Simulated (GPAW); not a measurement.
# CdTe (F-43m) in GPAW: notebook, part 2 of 2

GPAW 26.7.0. The steps go on from the part before.

### 5 Relaxation of cell and atoms, LDA

Contents of run.py:

```python
from ase.filters import FrechetCellFilter
from ase.io import read, write
from ase.optimize import BFGS
from gpaw import GPAW, PW

atoms = read('POSCAR')

calc = GPAW(mode=PW(600),
            xc='LDA',
            kpts={'size': (7, 7, 7), 'gamma': True},
            occupations={'name': 'fermi-dirac', 'width': 0.05},
            nbands=18,
            convergence={'density': 1e-05, 'forces': 0.0001},
            maxiter=150,
            txt='gpaw.txt')
atoms.calc = calc
opt = BFGS(FrechetCellFilter(atoms), trajectory='relax.traj', logfile='-')
done = opt.run(fmax=0.01, steps=100)
calc.write('gs.gpw')
write('result.traj', atoms)
print('Converged:', done)
print('Cell:', atoms.cell.cellpar().round(4))
print('Volume:', round(atoms.get_volume(), 4))
print(atoms.get_scaled_positions().round(5))
```

Contents of POSCAR:

```
CdTe
1.0
    0.0000000000      3.2050000000      3.2050000000
    3.2050000000      0.0000000000      3.2050000000
    3.2050000000      3.2050000000      0.0000000000
Te Cd
1 1
Direct
    0.7500000000      0.7500000000      0.7500000000
    0.0000000000      0.0000000000      0.0000000000
```

Potentials or basis: the program's PAW data sets (release 1.2.1) made for this functional, pw.

Run with:

```sh
> OMP_NUM_THREADS=1 python run.py
```

The run converged. Its results:

* Free energy: -6.3439 eV
* Relaxed volume: 32.59 Å³/atom
* Relaxed cell: a = 4.517 Å, b = 4.517 Å, c = 4.517 Å, α = 60.00°, β = 60.00°, γ = 60.00°
* Space group after relaxing (to 0.05 Å): F-43m (No. 216)
* Energy gained by relaxing: 0.4 meV/atom
* Ionic steps: 3
* Pressure after relaxing: 0.0 GPa
* Band gap on the k mesh: 0.64 eV, direct

Step by step:
```
step  energy change (eV)  largest force (eV/Å)  pressure (GPa)  volume (Å³)
   1              0.0000                0.0000           -0.45        65.84
   2             -0.0003                0.0000           -0.36        65.71
   3             -0.0009                0.0000            0.01        65.19
```

Final structure:
```
Te Cd
1.0
     0.00000    3.19433    3.19433
     3.19433    0.00000    3.19433
     3.19433    3.19433    0.00000
Te Cd
1 1
Cartesian
  4.7915 4.7915 4.7915
  0.0000 0.0000 0.0000
```

Levels at points of the mesh, in eV from the valence-band top:
| k point | band 7 | band 8 | band 9 | band 10 | band 11 | band 12 |
| --- | --- | --- | --- | --- | --- | --- |
| (0.00, 0.00, 0.00) | 0.00 | 0.00 | 0.00 | 0.64 | 4.49 | 4.49 |

Caveat: the real-space grid changes only in steps as the cell moves; spin-orbit coupling is left out, which moves the levels of the heavy elements.

### 6 Relaxation of cell and atoms, PBEsol

Contents of run.py:

```python
from ase import Atoms
from ase.filters import FrechetCellFilter
from ase.io import write
from ase.optimize import BFGS
from gpaw import GPAW, PW, setup_paths

setup_paths.insert(0, '.')

atoms = Atoms(['Te', 'Cd'],
              cell=[[0.0, 3.205, 3.205],
                    [3.205, 0.0, 3.205],
                    [3.205, 3.205, 0.0]],
              scaled_positions=[[0.75, 0.75, 0.75],
                                [0.0, 0.0, 0.0]],
              pbc=True)

calc = GPAW(mode=PW(600),
            xc='PBEsol',
            kpts={'size': (7, 7, 7), 'gamma': True},
            occupations={'name': 'fermi-dirac', 'width': 0.05},
            nbands=18,
            convergence={'density': 1e-05, 'forces': 0.0001},
            maxiter=150,
            txt='gpaw.txt')
atoms.calc = calc
opt = BFGS(FrechetCellFilter(atoms), trajectory='relax.traj', logfile='-')
done = opt.run(fmax=0.01, steps=60)
calc.write('gs.gpw')
write('result.traj', atoms)
print('Converged:', done)
print('Cell:', atoms.cell.cellpar().round(4))
print('Volume:', round(atoms.get_volume(), 4))
print(atoms.get_scaled_positions().round(5))
```

Potentials or basis: PAW data sets generated in the run's folder for this functional, pw.

Run with:

```sh
> gpaw-setup -f PBEsol Cd Te
> OMP_NUM_THREADS=1 python run.py
```

Hardware: 1 thread of Arm Neoverse V1, shared host.

Results (log left out):

| Property | Result |
| --- | --- |
| Free energy | -5.7636 eV |
| Relaxed volume | 33.83 Å³/atom |
| Relaxed cell | a = 4.574 Å, b = 4.574 Å, c = 4.574 Å, α = 60.00°, β = 60.00°, γ = 60.00° |
| Space group after relaxing (to 0.05 Å) | F-43m (No. 216) |
| Energy gained by relaxing | 3.6 meV/atom |
| Ionic steps | 3 |
| Pressure after relaxing | 0.0 GPa |
| Band gap on the k mesh | 0.68 eV, direct |

Step by step:
```
step  energy change (eV)  largest force (eV/Å)  pressure (GPa)  volume (Å³)
   1              0.0000                0.0000            1.26        65.84
   2             -0.0026                0.0000            1.00        66.21
   3             -0.0073                0.0000            0.04        67.66
```

Final structure:
```cif
data_structure
_symmetry_space_group_name_H-M 'P 1'
_symmetry_Int_Tables_number 1
_cell_length_a 4.5737
_cell_length_b 4.5737
_cell_length_c 4.5737
_cell_angle_alpha 60.000
_cell_angle_beta 60.000
_cell_angle_gamma 60.000
_cell_volume 67.66
loop_
_atom_site_label
_atom_site_type_symbol
_atom_site_fract_x
_atom_site_fract_y
_atom_site_fract_z
_atom_site_occupancy
Te1 Te 0.75000 0.75000 0.75000 1
Cd1 Cd 0.00000 0.00000 0.00000 1
```

Levels at points of the mesh, in eV from the valence-band top:
| k point | band 5 | band 6 | band 7 | band 8 | band 9 | band 10 | band 11 | band 12 | band 13 | band 14 |
| --- | --- | --- | --- | --- | --- | --- | --- | --- | --- | --- |
| (0.00, 0.00, 0.00) | -7.96 | -7.96 | 0.00 | 0.00 | 0.00 | 0.68 | 4.54 | 4.54 | 4.54 | 7.31 |

Caveat: the real-space grid changes only in steps as the cell moves; spin-orbit coupling is left out, which moves the levels of the heavy elements. Zero-point motion and thermal expansion aren't in these numbers.

### 7 Summary

| task | level | potentials or basis | cell | k mesh | cutoff (eV) | smearing | maxiter | optimizer | fmax | max steps | convergence | gap on the mesh (eV) | pressure (GPa) | relaxed volume (Å³/atom) |
| --- | --- | --- | --- | --- | --- | --- | --- | --- | --- | --- | --- | --- | --- | --- |
| single point | PBE | GPAW PAW data sets (gpaw-data 1.2.1), pw | as given | 6 × 6 × 6 | 450 | fermi-dirac 0.05 eV | 80 | - | - | - | - | 0.87 | 3.2 | - |
| single point | PBE | GPAW PAW data sets (gpaw-data 1.2.1), pw | as given | 7 × 7 × 7 | 600 | gaussian 0.011 eV | 150 | - | - | - | - | 0.87 | 3.8 | - |
| relaxation of cell and atoms | PBE | GPAW PAW data sets (gpaw-data 1.2.1), pw | relaxed | 7 × 7 × 7 | 600 | fermi-dirac 0.05 eV | 150 | FIRE | 0.02 eV/Å | 40 | density=1e-05 forces=0.0001 | 0.61 | -0.1 | 35.98 |
| relaxation of cell and atoms | LDA | the program's PAW data sets (release 1.2.1) made for this functional, pw | relaxed | 7 × 7 × 7 | 600 | fermi-dirac 0.05 eV | 150 | BFGS | 0.01 eV/Å | 100 | density=1e-05 forces=0.0001 | 0.64 | 0.0 | 32.59 |
| relaxation of cell and atoms | PBEsol | PAW data sets generated in the run's folder for this functional, pw | relaxed | 7 × 7 × 7 | 600 | fermi-dirac 0.05 eV | 150 | BFGS | 0.01 eV/Å | 60 | density=1e-05 forces=0.0001 | 0.68 | 0.0 | 33.83 |

Alike in all rows: no spin polarisation.

Caveats: spin-orbit coupling is left out, which moves the levels of the heavy elements; the real-space grid changes only in steps as the cell moves (some runs); the cutoff is short for stress and forces, so pressures can be off by a GPa or more (some runs).

Total energies depend on the potentials used, so only differences within one code and one set of settings carry meaning.

### 8 How close it comes

Step 2. Measured gap of CdTe: 1.607 eV (0 K; a printed reference work, data compilation). This calculation gives 0.87 eV (-0.74 eV). Spin-orbit coupling on Cd, Te is left out. The value is that of PBE, without temperature or zero-point motion. Semilocal functionals fall short of measured gaps as a rule.

Step 3. Against the measured gap of CdTe, 1.607 eV (0 K; a printed reference work, data compilation), the calculated 0.87 eV is off by -0.74 eV. Spin-orbit coupling on Cd, Te is left out. The value is that of PBE, without temperature or zero-point motion. Semilocal functionals fall short of measured gaps as a rule.
